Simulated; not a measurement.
**AlN: from supercell energies to defect levels (Tl on the Al site)**

Method: DFT PBE, scalar-relativistic, plane waves, PAW. Run with 420 eV cutoff, 2×2×2 k-mesh, shifted by half a step, Gaussian smearing of 0.01 eV, collinear spin in charge +1, -1 alone.

Host crystal, relaxed:

```xyz
4
Lattice="3.1302 0.0000 0.0000 -1.5651 2.7108 0.0000 0.0000 0.0000 5.0180" Properties=species:S:1:pos:R:3 pbc="T T T"
Al    1.5651    0.9036    2.5052
Al    0.0000    1.8072    5.0142
N     1.5651    0.9036    4.4197
N     0.0000    1.8072    1.9107
```

The Tl on the Al site was set at (0.667, 0.333, 0.499) of the host cell, in a supercell of 36 sites (383 Å³), relaxed at fixed cell in each charge q, from a start with the atoms near it displaced at random. In charge -1 some atom moved by up to 0.6 Å, so the relaxed defect can differ in kind from the start: near the site, 3 N at 1.90 Å, 1 N at 1.92 Å became 3 N at 2.26 Å, 1 N at 2.38 Å (charge -1). The host's Kohn–Sham gap is 4.03 eV and its static dielectric constant 8.8 (mean). For each charge: the supercell's free energy over the neutral one with q electrons exchanged at the valence band top, F(q) − F(0) + qE_v; the image-charge term; and the term that aligns the potential far from the defect with the host's.

Spin-orbit coupling is left out, which matters for the bands and energies of heavy elements.

| q | F(q) − F(0) + qE_v (eV) | image charge (eV) | alignment (eV) |
| --- | --- | --- | --- |
| +1 | -0.502 | 0.321 | 0.451 |
| 0 | 0.000 | 0.000 | 0.000 |
| -1 | 4.068 | 0.321 | -0.663 |

Task: Add the terms and find the levels between neighbouring charges, ε(q/q′) = [A(q′) − A(q)]/(q − q′), with and without the two corrections.

Result: A(q): 0.270 eV for +1, 0.000 eV for 0, 3.726 eV for -1.
```json
{"level": "(+1/0)", "corrected (eV over E_v)": "-0.27", "uncorrected (eV)": "0.50"}
{"level": "(0/-1)", "corrected (eV over E_v)": "3.73", "uncorrected (eV)": "4.07"}
```

As a check, a point charge in a simple cubic cell of this volume has q²αe²/(2εL) = 0.319 q² eV (e² = 14.40 eV Å, α = 2.837, L = 7.26 Å); the shape of the real cell and the anisotropy of ε can change it somewhat. The term grows as q², so it pushes donor levels down and acceptor levels up.

Task: Which of these charges is lowest with the Fermi level at the valence band top, at mid-gap and at the conduction band bottom?

Result: The line A(q) + qE_F that lies lowest gives the charge: 0 at E_F = 0.00 eV, 0 at E_F = 2.02 eV, -1 at E_F = 4.03 eV. (+1/0) falls outside this Kohn–Sham gap, so the change of charge isn't reached within it; the real gap is usually wider and may hold a localised level, while a level that comes from a carrier in the host's bands only marks the band edge and moves with it. In charge +1 the extra carrier may sit in the host's bands, sampled away from their edge; a term of -0.27 eV would put the level beside it at that edge (it also undoes corrections that don't apply to a spread carrier) and isn't included above. Charges beyond those computed could lie lower near the band edges.

Task: The neutral defect forms at 5.86 eV with atoms taken from and returned to the elements. What are the formation energies at those three Fermi levels, and what share of sites would hold the defect at 1200 K with E_F at mid-gap, if the host still stood at that temperature?

Result: E_f = E_f(0) + A(q) + qE_F = 5.86, 5.86, 5.55 eV. In the dilute limit the share is exp(−E_f/k_BT) = exp(−5.858/0.1034) = 2.5×10⁻²⁵, leaving out degeneracy and vibrational entropy. Both elements stand at their elemental potentials, a limit that the host or competing compounds often put out of reach. The small cell and the narrow Kohn–Sham gap leave errors of tenths of an eV or more, which change the share by orders of magnitude.

Thallium on the aluminium site is neutral at the valence band top and at mid-gap, as expected for an isovalent substitution within group 13: Tl(III) supplies the same three valence electrons as Al. The negative state becomes lowest only high in the gap, with its level at 3.73 eV. That level lies inside the gap only after correction, so its depth as an electron trap is tentative.

The likely acceptor orbital is Tl 6s mixed with N 2p in an antibonding combination. The 6s shell is contracted and stabilised by relativity, which is why thallium accepts an electron more readily than aluminium does. Filling such an orbital would weaken the Tl–N bonds, consistent with three N at 2.26 Å and a weaker contact at 2.38 Å. Thallium's larger size also pushes the neighbours outwards, and without the relaxed neutral distances the two effects can't be separated. Size mismatch and the replacement of strong Al–N bonds by weaker Tl–N bonds probably account for much of the 5.86 eV formation energy.

Timing: 7 of the runs behind this took 1.9 to 97 s of wall time each (median 9.3 s), on 1 to 4 threads of AMD EPYC 7R43 (Zen 3) or Arm Neoverse V2 (where recorded). Of these: PBE single point, 2.7 s on 4 threads; PBE relaxation (3 runs), 36 to 97 s each on 4 threads. Launch command of the longest: `dft run input.yaml --threads 4 --pin off --max-ram 10240MiB --backend cpu --events-out ev --progress --plain --runs-dir out`. Each time covers all that its run computed. Some machines were shared, so the times are rough. The program was a development build.
